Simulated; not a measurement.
Density of states of ZrRu (Pm-3m, a = 3.270 Å, b = 3.270 Å, c = 3.270 Å, α = 90.00°, β = 90.00°, γ = 90.00°), in states per eV and primitive cell, averaged over bins of 0.3 eV. Computed with DFT PBE, scalar-relativistic, plane waves, PAW.

Cutoff 420 eV; k points 14×14×14 on the computed 2-atom cell (Γ-centred); Gaussian smearing, width 0.10 eV; no spin polarisation.

The cell is relaxed at this level. The states (both spins) are summed by tetrahedra on a 21×21×21 mesh at the self-consistent density. Energies are bin centres; the table starts no lower than −8 eV and ends at 6 eV, or lower where the solved bands end.

It is a metal at this level.

```
E − E_F (eV) total Ru 4d Zr 4d Ru 5s Zr 5s
       -6.50   0.06   0.00   0.00   0.02   0.03
       -6.20   0.10   0.00   0.00   0.04   0.05
       -5.90   0.14   0.00   0.00   0.06   0.07
       -5.60   0.18   0.00   0.00   0.07   0.09
       -5.30   0.23   0.01   0.01   0.09   0.10
       -5.00   0.30   0.02   0.02   0.11   0.13
       -4.70   0.80   0.21   0.20   0.18   0.17
       -4.40   2.06   0.85   0.59   0.29   0.26
       -4.10   2.56   1.25   0.73   0.27   0.25
       -3.80   3.40   1.90   0.95   0.23   0.25
       -3.50   3.26   1.99   0.91   0.12   0.19
       -3.20   1.88   1.17   0.53   0.06   0.09
       -2.90   4.74   3.42   1.19   0.05   0.01
       -2.60   3.61   2.66   0.85   0.04   0.01
       -2.30   2.65   1.94   0.58   0.06   0.02
       -2.00   3.89   2.94   0.63   0.17   0.06
       -1.70   3.73   2.67   0.70   0.15   0.11
       -1.40   2.59   1.68   0.57   0.10   0.15
       -1.10   1.78   1.04   0.45   0.07   0.14
       -0.80   0.79   0.31   0.28   0.05   0.09
       -0.50   0.63   0.24   0.23   0.03   0.06
       -0.20   0.56   0.22   0.22   0.03   0.04
        0.10   0.67   0.32   0.27   0.02   0.02
        0.40   1.40   0.77   0.54   0.05   0.01
        0.70   2.56   1.21   1.10   0.10   0.07
        1.00   3.00   1.04   1.62   0.06   0.14
        1.30   3.17   0.92   1.99   0.05   0.06
        1.60   2.84   0.72   1.83   0.08   0.04
        1.90   3.33   0.78   2.17   0.14   0.03
        2.20   2.41   0.42   1.65   0.17   0.02
        2.50   1.35   0.20   1.04   0.04   0.02
        2.80   0.98   0.15   0.74   0.04   0.03
        3.10   0.85   0.13   0.62   0.03   0.03
        3.40   0.98   0.15   0.73   0.03   0.03
        3.70   1.52   0.22   1.18   0.03   0.03
        4.00   2.38   0.38   1.86   0.04   0.04
        4.30   2.15   0.36   1.66   0.03   0.04
```

The columns after the total are the main Löwdin projections on the occupied valence shells of the potentials; 1 other is left out. The rest of the total lies in those, in shells that are empty in the free atom, which aren't projected, and between the atoms.

Cost: 1 run of about 0.33 core-minutes, on Arm Neoverse V1 (shared hosts).